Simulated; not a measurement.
## CuF$_{2}$, a database entry at a rescaled volume

```
CELL_PARAMETERS angstrom
4.60987 0.00000 0.00000
0.00000 4.55966 0.00000
-0.38729 0.00000 3.31181
ATOMIC_POSITIONS crystal
Cu 0.00000 0.00000 0.00000
Cu 0.50000 0.50000 0.50000
F 0.30000 0.30000 0.04400
F 0.20000 0.80000 0.45600
F 0.70000 0.70000 0.95600
F 0.80000 0.20000 0.54400
```

Level: r2SCAN, no spin polarisation; 500 eV; 6×6×7 Γ-centred mesh; gaussian occupations (width 0.0154 eV); the program, fixed geometry.

What is the formation energy?

-1.69 eV an atom against the elements' usual phases (free molecules for gases, crystals otherwise, with no correction for O₂ or N₂), so it is bound against them; other compounds may still compete. Relaxing would lower it.

What do density and ELF say about some of the short contacts?

Cu–F at 1.92 Å: least valence density 0.60 e/Å³ and ELF 0.14 there. Both are smooth PAW fields, read partly inside the augmentation spheres.

What does the stress say?

The pressure is -2.7 GPa (compression positive), so with the atoms held at these fractions the cell would first shrink.

Metal or insulator?

It is a metal, with about 4.7 states/eV a cell as the mean within 0.25 eV of the Fermi level, mostly Cu d (69 %) and F p (28 %).

Origin: a database entry at a rescaled volume. Caveats: many states at the Fermi level without spin polarisation, so a magnetic state may lie lower.

Timing: the run behind this (6 atoms in its input) took 78 s of wall time on one thread (processor not recorded). The program was a development build.
